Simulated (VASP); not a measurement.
SrZrO3:

```xyz
5
Lattice="4.1321 0.0000 0.0000 0.0000 4.1321 0.0000 0.0000 0.0000 4.1321" Properties=species:S:1:pos:R:3 pbc="T T T"
Sr    2.0661    2.0661    2.0661
Zr    0.0000    0.0000    0.0000
O     0.0000    2.0661    0.0000
O     0.0000    0.0000    2.0661
O     2.0661    0.0000    0.0000
```

Measurements of this composition are mostly on another form, of space group No. 62.

Base run:

| Property | Result |
| --- | --- |
| Program | VASP 6.6.1 |
| Functional | PBEsol |
| Potentials or basis | VASP PAW PBE potentials, release 64 (Sr_sv, Zr_sv, O) |
| Cutoff | 520 eV |
| k mesh | 6 × 6 × 6 |
| Occupations | gaussian, width 0.02 eV |
| Spin | no spin polarisation |

Its results: band gap on the k mesh 3.29 eV, indirect (least direct gap 3.56 eV); pressure 0.2 GPa.

Q: The run is repeated on the same cell with these changes: functional from PBEsol to r2SCAN; further incar settings from ALGO = Fast; EDIFF = 1e-06 to ALGO = Normal; EDIFF = 1e-06. What comes out?

A: Band gap on the k mesh 3.91 eV, indirect (least direct gap 4.21 eV); pressure 2.3 GPa.

Caveats: the PAW data sets were made with another functional, which shifts forces and pressure a little.

Wall time of the runs with 5 atoms in the input: PBEsol band structure, 2.8 min; r2SCAN band structure, 4.7 min. They ran on one MPI rank of Intel Xeon Platinum 8488C (Sapphire Rapids). Launch command: `mpirun -np 1 vasp_std > vasp.out`. The times give a sense of scale, and aren't a controlled comparison. The hosts were shared with other jobs.
